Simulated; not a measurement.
**Computed properties of SrLaGaO₄ (I4mm)**

All numbers come from an electronic-structure code. Non-magnetic throughout; all numbers are computed.

SrLaGaO₄ (I4mm) from a database structure, relaxed with r2SCAN. It is tetragonal, I4mm (No. 107); conventional cell a = 3.849 Å, c = 12.573 Å, 13.30 Å³ an atom. Around Sr lie 9 O at 2.43–2.74 Å; around La lie 9 O at 2.39–2.74 Å; around Ga lie 6 O at 1.93–2.16 Å; around O lie 2 Ga at 1.93 Å and 2 La at 2.58 Å and 2 Sr at 2.67 Å; around O lie 1 Ga at 2.16 Å and 1 Sr at 2.43 Å and 4 La at 2.74 Å; around O lie 1 Ga at 2.03 Å and 1 La at 2.39 Å and 4 Sr at 2.74 Å.

```cif
data_structure
_symmetry_space_group_name_H-M 'I4mm'
_symmetry_Int_Tables_number 107
_cell_length_a 3.8489
_cell_length_b 3.8489
_cell_length_c 12.5727
_cell_angle_alpha 90.000
_cell_angle_beta 90.000
_cell_angle_gamma 90.000
_cell_volume 186.25
loop_
_atom_site_label
_atom_site_type_symbol
_atom_site_symmetry_multiplicity
_atom_site_Wyckoff_symbol
_atom_site_fract_x
_atom_site_fract_y
_atom_site_fract_z
_atom_site_occupancy
Sr1 Sr 2 a 0.50000 0.50000 0.14190 1
La1 La 2 a 0.00000 0.00000 0.35831 1
Ga1 Ga 2 a 0.00000 0.00000 0.00660 1
O1 O 4 b 0.00000 0.50000 0.49499 1
O2 O 2 a 0.50000 0.50000 0.33512 1
O3 O 2 a 0.00000 0.00000 0.16808 1
```

Relaxed lattice by functional, symmetry kept:

| functional | k mesh | a (Å) | c (Å) | volume (Å³/atom) |
| --- | --- | --- | --- | --- |
| PBE | 8×8×8 | 3.893 | 12.616 | 13.65 |
| r2SCAN | 8×8×8 | 3.849 | 12.573 | 13.30 |

On this one geometry the levels give:
```tsv
level	k mesh	gap (eV)	kind	edges	least direct gap (eV)	rough cost
PBE	10×10×10	3.30	indirect	S₀–Γ (0.50) → M	3.53	70 core-seconds
PBE+SOC	10×10×10	3.28	indirect	S₀–Γ (0.54) → M	3.48	6 core-minutes
r2SCAN	10×10×10	3.75	indirect	S₀–Γ (0.54) → M	3.98	90 core-seconds
HSE06	6×6×6	4.78	indirect	S₀–Γ (0.54) → M	5.03	18 core-minutes
PBE0	6×6×6	5.52	indirect	S₀–Γ (0.54) → M	5.77	17 core-minutes
```
PBE: smearing of 0.02 eV; the others have fixed occupations.
Wave cutoffs: 420 eV, 500 eV (r2SCAN).
Points off the special ones are mesh points or PBE's searched band edges, reused at the other levels.
Costs come from shared machines and give only the order; PBE's includes the band path. The runs had 4 threads of Arm Neoverse V2, on a shared host.

HSE06 gives an indirect gap of 4.78 eV, from S₀–Γ (0.54 of the way from S₀) to M; the least direct gap is 5.03 eV at M. Spin-orbit coupling changes the PBE gap by -0.026 eV, to 3.28 eV.

r2SCAN covers 30 % of the step from PBE to HSE06, while HSE06 needs about 12 times r2SCAN's rough cost (on a coarser mesh). For gaps to 0.1 eV, spin-orbit coupling (up to 0.050 eV on PBE's least or direct gap) is at the margin. All these functionals give a gap of the same kind, indirect.

Only the levels marked +SOC include spin-orbit coupling.
